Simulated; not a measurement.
## Does SrSnO3 in I4/mcm form from SnO2 and SrO?

Plane-wave DFT with scalar-relativistic PAW potentials, cutoff 420 eV, Γ-centred meshes chosen by cell and gap, Gaussian smearing with energies taken to zero width. Every cell was relaxed (cell and atoms) in a run of its own, within the symmetry of its start. Functional: PBE.

The ternary relaxed to I4/mcm, 10 atoms in the computed cell, a = 5.734 Å, c = 8.336 Å; sites (symmetry × multiplicity) Sr -42m × 4, Sn 4/m.. × 4, O 422 × 4 + m.2m × 8.

Total energies hold large constants for each element; a whole number of eV per atom of each element is taken off below, which cancels in a balanced reaction.

```tsv
compound	lowest structure computed	structures tried	V (Å³/atom)	gap on mesh (eV)	E (eV per formula unit, common shift removed)
SrSnO3	I4/mcm	2	13.70	1.58	-11.2656
SnO2	P4_2/mnm	10	12.58	0.68	-4.9846
SrO	Fm-3m	7	17.52	3.33	-5.6287
```

Problem. Balance the reaction and work out its energy at 0 K.

Solution. The balance is SnO2 + SrO → SrSnO3. ΔE = -0.652 eV per formula unit, -130 meV/atom, and the volume changes by -5.8 %. The ternary lies below these binaries, so it can form from them; whether it is stable also hangs on other ternaries and on other oxidation states, which this balance leaves out. Against the elements it is bound by 2.19 eV/atom, 17 times the size of this reaction energy: most of the binding is already in the binaries, and stability is decided by the small rest. A lower form of a binary that wasn't tried would raise the value, and a lower form of the ternary would lower it.

Time and hardware: 6 timed runs behind this took 2.9 s to 2 min of wall time each (median 12 s), on 1 to 4 threads of Arm Neoverse N1 or Arm Neoverse V1 (where recorded). Launch command of the longest: `dft run input.yaml --threads 2 --pin off --max-ram 5120MiB --backend cpu --events-out ev --progress --plain --runs-dir out`. Some hosts were shared with other jobs. The program was a development build.
